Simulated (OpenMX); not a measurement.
## SiO2 under changes of volume

One of the cells (13.655 Å³/atom); the others are scaled copies at fixed shape and fractional positions:

```
Si O
1.0
     5.06052    0.00000    0.00000
    -2.53026    4.38254    0.00000
     0.00000    0.00000    5.54135
Si O
3 6
Direct
  0.50000 0.00000 0.00000
  0.50000 0.50000 0.66667
  0.00000 0.50000 0.33333
  0.20861 0.79139 0.16667
  0.20861 0.41721 0.50000
  0.41721 0.20861 0.83333
  0.79139 0.20861 0.16667
  0.79139 0.58279 0.50000
  0.58279 0.79139 0.83333
```

The cell comes from a database or a generator and needn't be the stable form of this composition.

- Program: OpenMX 3.8.5
- Functional: LDA
- Potentials or basis: OpenMX 2013 LDA set, Si7.0-s2p2d1, O6.0-s2p2d1, fixed grid of 54 × 54 × 64 points
- k mesh: 7 × 7 × 5
- Occupations: fermi-dirac, width 0.05 eV
- Spin: no spin polarisation

| volume (Å³/atom) | energy over the lowest point (meV/atom) | gap on the mesh (eV) | largest force (eV/Å) |
| --- | --- | --- | --- |
| 12.836 | ? | ? | ? |
| 13.109 | 21.87 | 6.16 | 0.810 |
| 13.382 | 7.69 | 6.03 | 0.622 |
| 13.655 | 0.62 | 5.89 | 0.453 |
| 13.928 | 0.00 | 5.75 | 0.295 |
| 14.201 | 5.23 | 5.59 | 0.147 |
| 14.474 | 15.77 | 5.43 | 0.045 |

**Question.** What does the run at 12.836 Å³/atom give?

**Answer.** Energy over the lowest point 43.88 meV/atom; gap on the mesh 6.28 eV; largest force 1.011 eV/Å.

Worked out: A Birch-Murnaghan fit of order 3 (a polynomial in V^(-2/3)) to the other rows has its minimum at 13.82 Å³/atom with B0 = V·E''(V) = 181 GPa and B' = 3.9 at fixed shape and positions, which overstates the stiffness. It gives 43.90 meV/atom at 12.836 Å³/atom, against the run's 43.88. A parabola through the other rows of the gap, of slope -5.37 eV per unit of ln V there, extrapolates to 6.28 eV, against the run's 6.28.

Energies are extrapolated to zero smearing.

Caveats: an odd mesh through Γ misses points on the zone boundary, where band edges often lie; the basis of atomic orbitals isn't converged, which shifts pressures, moduli and gaps; forces of over 1 eV/Å show positions far from the minimum, so gaps and moduli don't describe the material at rest (some runs).

Timing: 7 timed runs behind this (LDA single point; inputs of 9 atoms) took 2.5 to 3 min of wall time each (median 2.9 min), on one thread of Arm Neoverse V2. Launch command: `openmx SiO2.dat -nt 1 > SiO2.std`. The hosts were shared with other jobs, which can slow a run.
